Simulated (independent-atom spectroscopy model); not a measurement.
# GdS: photoelectron survey

Material: GdS, density 7.195 g/cm³ (from a DFT-relaxed cell). Simulated without chemical shifts from Dirac-Slater cross sections, dipole angular factors and TPP-2M paths; analyser transmission is flat. The TPP-2M gap parameter is set to 0, which shortens the paths if the solid is an insulator. At this photon energy non-dipole terms are ignored and TPP-2M is extrapolated. Listed are full shells bound by more than 14 eV, with kinetic energy above 150 eV and area above 1 % of the strongest (a doublet is listed only if both partners pass the cuts on binding and kinetic energy, and then whole if its stronger partner passes 1 %); Auger lines and the 2s levels of N, O and F are left out, and shallow levels are bands in real solids.

Conditions: photon energy 2984.3 eV, 60° between source and analyser.

| binding energy (eV) | assignment | relative intensity |
| --- | --- | --- |
| 20.0 | Gd 5p | 5.3 |
| 36.0 | Gd 5s | 1.9 |
| 142.6 | Gd 4d | 39.3 |
| 162.5 | S 2p3/2 | 2.3 |
| 163.6 | S 2p1/2 | 1.2 |
| 230.9 | S 2s | 6.3 |
| 271.0 | Gd 4p3/2 | 22.8 |
| 286.0 | Gd 4p1/2 | 11.6 |
| 378.6 | Gd 4s | 9.7 |
| 1189.6 | Gd 3d5/2 | 100.0 |
| 1221.9 | Gd 3d3/2 | 70.3 |
| 1544.0 | Gd 3p3/2 | 61.1 |
| 1688.0 | Gd 3p1/2 | 27.6 |
| 1881.0 | Gd 3s | 17.8 |
| 2472.0 | S 1s | 29.7 |

**Question.** How do the shares of the listed intensity compare with the atomic fractions?

**Answer.** Gd: 90.3 % of the intensity, 50.0 % of the atoms; S: 9.7 % of the intensity, 50.0 % of the atoms. Subshell cross sections and mean free paths differ from peak to peak.
